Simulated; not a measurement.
## KNbO₃, space group P4mm: a single point from a YAML input, step by step

With the program through its Python package.

`knbo3.yaml`
```yaml
crystal:
  lattice:
    - [3.996, 0.0, 0.0]
    - [0.0, 3.996, 0.0]
    - [0.0, 0.0, 4.063]
  atoms:
    - { symbol: K, position: [0.0, 0.0, 0.018] }
    - { symbol: Nb, position: [0.5, 0.5, 0.5] }
    - { symbol: O, position: [0.5, 0.5, 0.044] }
    - { symbol: O, position: [0.5, 0.0, 0.54] }
    - { symbol: O, position: [0.0, 0.5, 0.54] }
  symmetry: { detect: false }
kpoints:
  mp_grid: { grid: [4, 4, 4] }
hamiltonian:
  xc: lda
scf:
  occupations: { method: fixed }
output:
  forces: true
basis:
  ecutwfc: "450 eV"
```

Notebook, run cell by cell (the value of a cell's last expression is shown):

```python
import json

import dft as az
import numpy as np
```

```python
outcome = az.Session.from_deck('knbo3.yaml').plan().execute()
rep = outcome.report
```

    

```python
[(site.symbol, site.position_frac.round(4).tolist()) for site in outcome.lattice.sites]
```

    [(<Element.K: 'K'>, [0.0, 0.0, 0.018]), (<Element.NB: 'Nb'>, [0.5, 0.5, 0.5]),
     (<Element.O: 'O'>, [0.5, 0.5, 0.044]), (<Element.O: 'O'>, [0.5, 0.0, 0.54]),
     (<Element.O: 'O'>, [0.0, 0.5, 0.54])]

```python
print(f'free energy      {rep["free_energy_ev"]:.5f} eV')
print(f'per atom         {rep["free_energy_ev"] / len(outcome.lattice.sites):.5f} eV')
print(f'SCF iterations   {rep["n_iterations"]}  (converged: {rep["converged"]})')
```

    free energy      -7610.24652 eV
    per atom         -1522.04930 eV
    SCF iterations   8  (converged: True)

```python
# forces in eV per angstrom
forces = np.array(rep['forces_ev_ang'])
norms = np.linalg.norm(forces, axis=1)
print('largest force {:.4f} eV/A on atom {}'.format(norms.max(), norms.argmax()))
print(np.array2string(forces, precision=4, suppress_small=True))
```

    largest force 0.0678 eV/A on atom 0
    [[ 0.     -0.     -0.0678]
     [ 0.      0.      0.0498]
     [-0.     -0.      0.0139]
     [-0.     -0.      0.002 ]
     [-0.     -0.      0.002 ]]

```python
print('doubts on the final state:', rep['published_state_doubts'] or 'none')
print('warnings:', sorted({n['data']['kind'] for n in outcome.notices if n['data'].get('severity') in ('warning', 'doubt')}) or 'none')
```

    doubts on the final state: none
    warnings: none

```python
keep = ['free_energy_ev', 'energy_sigma0_ev', 'fermi_energy_ev', 'n_iterations', 'converged', 'magnetization_mub', 'n_kpoints']
with open('knbo3.json', 'w') as handle:
    json.dump({key: rep[key] for key in keep}, handle, indent=1)
```

It writes `knbo3.json`:
```json
{
 "free_energy_ev": -7610.246519232292,
 "energy_sigma0_ev": -7610.246519232292,
 "fermi_energy_ev": 7.9438361947144225,
 "n_iterations": 8,
 "converged": true,
 "magnetization_mub": 0.0,
 "n_kpoints": 36
}
```

Reading the output:
- These settings explore the input space; cutoff and mesh may be short of convergence.
- The run is spin-unpolarised.
- The structure is a deposited one; some such entries were measured under pressure or heat, so a shift against it needn't be the functional's error alone.
- Wall time of the script: 5.4 s on 1 thread of Arm Neoverse V2, on a shared host, peak memory 0.41 GiB.

(Lines on the test bed's own set-up are left out of the output.)
